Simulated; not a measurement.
Zr₂Cu: levels along high-symmetry lines

```yaml
crystal:
  lattice:
    - [-1.61020, 1.61020, 5.59160]
    - [1.61020, -1.61020, 5.59160]
    - [1.61020, 1.61020, -5.59160]
  atoms:
    - { symbol: Zr, position: [0.34000, 0.34000, 0.00000] }
    - { symbol: Zr, position: [0.66000, 0.66000, 0.00000] }
    - { symbol: Cu, position: [0.00000, 0.00000, 0.00000] }
```

Atoms are numbered in the order listed.

The cell comes from COD entry 1524981, which wasn't checked; take it as a given geometry.

Spin polarisation is left out, and whether a magnetic state lies lower isn't shown here.

The calculation used an electronic-structure code, DFT, LDA, all-electron LAPW, scalar-relativistic.

The runs use a Γ-centred 14×14×14 k mesh, Fermi–Dirac smearing of 0.05 eV, basis error target 1 meV/atom, no spin polarisation.

Points in fractions of the reciprocal vectors of this cell: Γ (0, 0, 0), X (0, 0, 0.5), P (0.25, 0.25, 0.25), N (0, 0.5, 0), M (0.5, 0.5, -0.5), S (0.271, 0.729, -0.271), S0 (-0.271, 0.271, 0.271). The path runs Γ–X–P–N–Γ–M–S–S0–Γ. Energies are in eV from the Fermi level; (×n) counts levels within 4 meV of each other, which need not be degenerate by symmetry.

**Question.** Is there a gap?

**Answer.** none: with an odd electron count and no spin polarisation the bands can't all be full, a metal in this set-up (in compounds, spin order or a distortion in a larger cell can open a gap).

**Question.** List the levels between -14 and 3 eV at the symmetry points.

**Answer.** 
Γ: -6.76, -3.71, -3.66, -3.22, -3.08 (×2), -2.95, -2.02, -0.50, 0.44, 1.67 (×2), 2.68, 2.84 (×2)
X: -4.14, -3.62, -3.56, -3.47, -2.65, -2.59, -2.28, -2.01, -0.93, -0.87, 1.66, 1.72
P: -3.97, -3.85, -3.52 (×2), -2.65, -2.54, -2.01, -1.89 (×2), 0.51 (×2), 2.16
N: -4.38, -3.73, -3.25, -3.15, -3.14, -3.12, -2.26, -1.25, -0.78, 0.66, 0.81, 0.81, 0.82, 1.18
M: -5.72, -4.57, -3.93, -3.86, -3.08 (×2), -2.94, -1.67, -1.10, 0.27, 0.96 (×2)
S: -4.46, -3.80, -3.25, -3.18, -3.16, -3.02, -1.90, -1.58, -0.45, 0.14, 0.59, 0.87, 1.13, 1.26
S0: -4.46, -3.80, -3.25, -3.18, -3.16, -3.02, -1.90, -1.58, -0.45, 0.14, 0.59, 0.87, 1.13, 1.26

Run time: the run behind this (3 atoms in its input) needed 3.6 min (wall time) on one thread of Arm Neoverse V1, with a peak memory of 1.2 GiB. Launch command: `dft run input.yaml --threads 1 --pin off --max-ram 4096MiB --backend cpu --events-out ev --progress --plain --runs-dir out`. The host was shared, and the program was a development build.
